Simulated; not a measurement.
## Band table of CdTe

```yaml
crystal:
  lattice:
    - [0.00000, 2.90486, 2.90486]
    - [2.90486, 0.00000, 2.90486]
    - [2.90486, 2.90486, 0.00000]
  atoms:
    - { symbol: Cd, position: [0.00000, 0.00000, 0.00000] }
    - { symbol: Te, position: [0.50000, 0.50000, 0.50000] }
```

The base volume is that of a database entry, so it needn't be at zero pressure; the structure needn't be the stable phase, at rest or compressed.

All numbers are r²SCAN results (scalar-relativistic) from the program, with a Γ-centred 10×10×10 k mesh, Fermi–Dirac smearing of 0.05 eV, no spin polarisation. Methods: LAPW: all electrons, basis error target 1 meV/atom.

This run: volume at 0.85 of the series' base cell.

Spin–orbit coupling is left out, which matters for the heavy atoms.

Path points, in fractions of the reciprocal vectors: Γ (0.000, 0.000, 0.000), X (0.500, 0.000, 0.500), U (0.625, 0.250, 0.625), K (0.375, 0.375, 0.750), L (0.500, 0.500, 0.500), W (0.500, 0.250, 0.750). The distance column jumps between branches of the path. Levels in eV from the Fermi level; bands 14 to 25, counted from the lowest band of the run. The gap is zero, the pressure 10.21 GPa.

```
# k(1/Å) point b14 b15 b16 b17 b18 b19 b20 b21 b22 b23 b24 b25
0.000 Γ -13.07 -9.12 -9.12 -9.07 -9.07 -9.07 -0.72 -0.72 -0.72 1.77 7.60 7.60
0.180 - -12.97 -9.17 -9.12 -9.08 -9.06 -9.06 -1.32 -0.87 -0.87 2.65 6.81 7.05
0.360 - -12.71 -9.24 -9.11 -9.10 -9.04 -9.04 -2.21 -1.28 -1.28 3.60 5.54 5.90
0.541 - -12.36 -9.21 -9.12 -9.09 -9.00 -9.00 -3.00 -1.79 -1.79 1.92 5.19 7.21
0.721 - -12.10 -9.15 -9.07 -8.95 -8.95 -8.88 -3.79 -2.28 -2.28 0.23 4.69 9.28
0.901 - -11.98 -9.17 -9.05 -8.91 -8.91 -8.25 -4.69 -2.63 -2.63 -0.79 4.39 10.28
1.081 X -11.95 -9.17 -9.05 -8.89 -8.89 -7.81 -5.23 -2.75 -2.75 -1.11 4.30 10.81
1.145 - -11.95 -9.17 -9.05 -8.89 -8.89 -7.82 -5.21 -2.90 -2.73 -0.95 4.34 10.66
1.209 - -11.93 -9.17 -9.07 -8.90 -8.89 -7.84 -5.16 -3.24 -2.65 -0.60 4.49 10.28
1.273 - -11.90 -9.16 -9.09 -8.92 -8.89 -7.89 -5.07 -3.63 -2.53 -0.18 4.74 9.76
1.336 - -11.86 -9.16 -9.12 -8.94 -8.90 -7.95 -4.95 -4.02 -2.37 0.23 5.08 9.20
1.400 - -11.81 -9.16 -9.15 -8.96 -8.91 -8.04 -4.79 -4.36 -2.17 0.63 5.50 8.61
1.464 U -11.76 -9.20 -9.14 -8.98 -8.91 -8.15 -4.64 -4.61 -1.94 1.00 5.95 8.02
2.126 K -11.76 -9.20 -9.14 -8.98 -8.91 -8.15 -4.64 -4.61 -1.94 1.00 5.95 8.02
2.317 - -11.68 -9.30 -9.15 -9.05 -8.94 -8.56 -5.04 -3.93 -1.11 2.02 6.41 6.67
2.509 - -11.82 -9.34 -9.22 -9.09 -8.98 -8.84 -4.83 -3.09 -0.29 3.07 5.27 6.01
2.700 - -12.21 -9.31 -9.23 -9.10 -9.01 -8.95 -4.11 -2.21 0.06 4.29 5.08 5.08
2.891 - -12.65 -9.24 -9.18 -9.09 -9.04 -9.02 -2.99 -1.42 -0.18 3.96 5.76 6.00
3.082 - -12.96 -9.16 -9.14 -9.08 -9.06 -9.06 -1.62 -0.90 -0.56 2.66 6.77 7.17
3.273 Γ -13.07 -9.12 -9.12 -9.07 -9.07 -9.07 -0.72 -0.72 -0.72 1.77 7.60 7.60
3.429 - -13.00 -9.14 -9.14 -9.08 -9.07 -9.07 -1.44 -0.69 -0.69 2.41 6.90 7.52
3.585 - -12.78 -9.19 -9.19 -9.09 -9.04 -9.04 -2.72 -0.59 -0.59 3.31 6.28 6.72
3.742 - -12.44 -9.25 -9.25 -9.12 -9.01 -9.01 -4.00 -0.43 -0.43 3.63 5.76 5.76
3.898 - -12.04 -9.31 -9.31 -9.16 -8.98 -8.98 -5.10 -0.26 -0.26 3.44 4.96 4.96
4.054 - -11.67 -9.36 -9.36 -9.22 -8.96 -8.96 -5.87 -0.11 -0.11 3.21 4.42 4.42
4.210 L -11.51 -9.38 -9.38 -9.25 -8.95 -8.95 -6.15 -0.05 -0.05 3.12 4.23 4.23
4.337 - -11.53 -9.37 -9.32 -9.23 -8.95 -8.94 -6.10 -0.53 -0.23 3.47 3.80 4.53
4.465 - -11.58 -9.34 -9.19 -9.17 -8.94 -8.90 -5.95 -1.48 -0.75 3.29 3.92 5.54
4.592 - -11.64 -9.31 -9.14 -9.08 -8.93 -8.71 -5.68 -2.46 -1.53 3.05 4.31 6.83
4.720 - -11.69 -9.28 -9.10 -9.07 -8.92 -8.41 -5.28 -3.30 -2.41 3.00 4.76 7.61
4.847 - -11.72 -9.26 -9.08 -9.07 -8.90 -8.14 -4.74 -3.90 -3.28 3.03 5.20 7.34
4.975 W -11.74 -9.25 -9.07 -9.07 -8.89 -8.03 -4.12 -4.12 -4.01 3.06 5.44 7.18
5.065 - -11.75 -9.24 -9.10 -9.03 -8.89 -8.01 -4.42 -3.97 -3.81 2.58 5.97 6.40
5.155 - -11.80 -9.19 -9.13 -8.99 -8.89 -7.98 -4.69 -3.83 -3.50 1.68 5.71 7.03
5.245 - -11.85 -9.15 -9.14 -8.95 -8.89 -7.92 -4.92 -3.60 -3.21 0.74 5.13 8.22
5.335 - -11.90 -9.16 -9.09 -8.92 -8.89 -7.87 -5.09 -3.29 -2.97 -0.12 4.68 9.38
5.425 - -11.94 -9.17 -9.06 -8.90 -8.89 -7.82 -5.19 -2.94 -2.81 -0.80 4.39 10.37
5.515 X -11.95 -9.17 -9.05 -8.89 -8.89 -7.81 -5.23 -2.75 -2.75 -1.11 4.30 10.81
```

Cost: the run behind this (2 atoms in its input) took 20 s on one thread of Arm Neoverse V2, with a peak memory of 0.46 GiB. The command was `dft run input.yaml --threads 1 --pin off --max-ram 2048MiB --backend cpu --events-out ev --progress --plain --runs-dir out`. The host was shared, so the time is rough. The program was a development build.
